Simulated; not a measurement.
# What internal relaxation does to the elastic constants of InGa3N4

Method: DFT LDA, scalar-relativistic, plane waves, PAW. Settings: 420 eV plane-wave cutoff, Γ-centred 12×12×4 mesh, fixed occupations. No spin polarisation.

Equilibrium structure at this level:
```
CELL_PARAMETERS angstrom
3.23155 0.00000 0.00000
-1.61578 2.79861 0.00000
0.00000 0.00000 10.62190
ATOMIC_POSITIONS crystal
In 0.00000 0.00000 0.99758
Ga 0.66667 0.33333 0.25941
Ga 0.66667 0.33333 0.73789
Ga 0.00000 0.00000 0.49849
N 0.66667 0.33333 0.08015
N 0.66667 0.33333 0.55617
N 0.00000 0.00000 0.31686
N 0.00000 0.00000 0.79526
```

Clamped-ion constants (GPa, Voigt order; atoms follow the strain homogeneously):
C11 = 379.2, C12 = 99.8, C13 = 66.7, C14 = 11.4, C22 = 379.2, C23 = 66.7, C24 = -11.4, C33 = 442.2, C44 = 101.8, C55 = 101.8, C56 = 11.4, C66 = 139.7 GPa; the others vanish.

Q: What are the constants once the atoms relax in each strained cell?

A:
C11 = 308.4, C12 = 122.4, C13 = 101.3, C14 = -1.0, C22 = 308.4, C23 = 101.3, C24 = 1.0, C33 = 375.0, C44 = 74.5, C55 = 74.5, C56 = -1.0, C66 = 93.0 GPa; the others vanish.
The Voigt shear modulus goes from 133.2 to 92.9 GPa and the Voigt bulk modulus from 185.2 to 182.4 GPa. Relaxation subtracts ΛᵀK⁻¹Λ/V, with Λ the forces that a strain puts on the atoms and K the zone-centre force constants. At a stable cell this can only lower the diagonal constants, and it acts only for strains that share their symmetry with an optical mode; elsewhere, and where the coupling is weak, the constants hardly move.

Cost: 2 runs of about 61 core-minutes in all, on Intel Xeon Processor @ 2.50GHz (Skylake/Cascade Lake), Oxide Virtual Turin-like Processor (Zen 5) (shared hosts).